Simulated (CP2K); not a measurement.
# Fe under changes of volume

One of the cells (12.019 Å³/atom); the others are scaled copies at fixed shape and fractional positions:

```xyz
1
Lattice="2.4993 0.0000 0.0000 -0.8331 2.3564 0.0000 -0.8331 -1.1782 2.0407" Properties=species:S:1:pos:R:3 pbc="T T T"
Fe    0.0000    0.0000    0.0000
```

- Program: CP2K 2026.2
- Functional: LDA
- Potentials or basis: GTH_POTENTIALS Fe GTH-PADE-q16; TZVP-MOLOPT-PBE-GTH basis
- Density cutoff: 6803 eV
- k mesh: 13 × 13 × 13
- Occupations: fermi-dirac, width 0.05 eV
- Spin: collinear spin, ferromagnetic start
- Starting moments: [3.0] μB

```tsv
volume (Å³/atom)	energy over the lowest point (meV/atom)	pressure (GPa)	moment (μB per cell)
11.298	0.00	-13.0	2.27
11.538	21.35	-15.5	2.35
11.778	46.43	-17.7	2.42
12.019	73.92	-19.0	2.51
12.259	?	?	?
12.499	134.75	-22.2	2.62
12.740	169.33	-24.2	2.64
```

Problem. What does the run at 12.259 Å³/atom give?

Solution. Energy over the lowest point 103.11 meV/atom; pressure -20.4 GPa; moment 2.58 μB per cell.

Worked out: A Birch-Murnaghan fit of order 3 (a polynomial in V^(-2/3)) to the other rows has no minimum within the range. It gives 103.24 meV/atom at 12.259 Å³/atom, against the run's 103.11, and -dE/dV = -20.5 GPa, against -20.4. A parabola through the other rows of the moment, of slope 0.223 μB per Å³/atom there, gives 2.56 μB, against the run's 2.58.

Energies are extrapolated to zero smearing.

Caveats: the basis of atomic orbitals isn't converged, which shifts pressures, moduli and gaps.

Cost: 7 timed runs behind this (LDA single point) took 4.6 to 12 min of wall time each (median 6.5 min), on 2 threads of Arm Neoverse V1. Launch command: `OMP_NUM_THREADS=2 cp2k.psmp -i fe_eos.inp -o fe_eos.out`. The hosts were shared with other jobs.
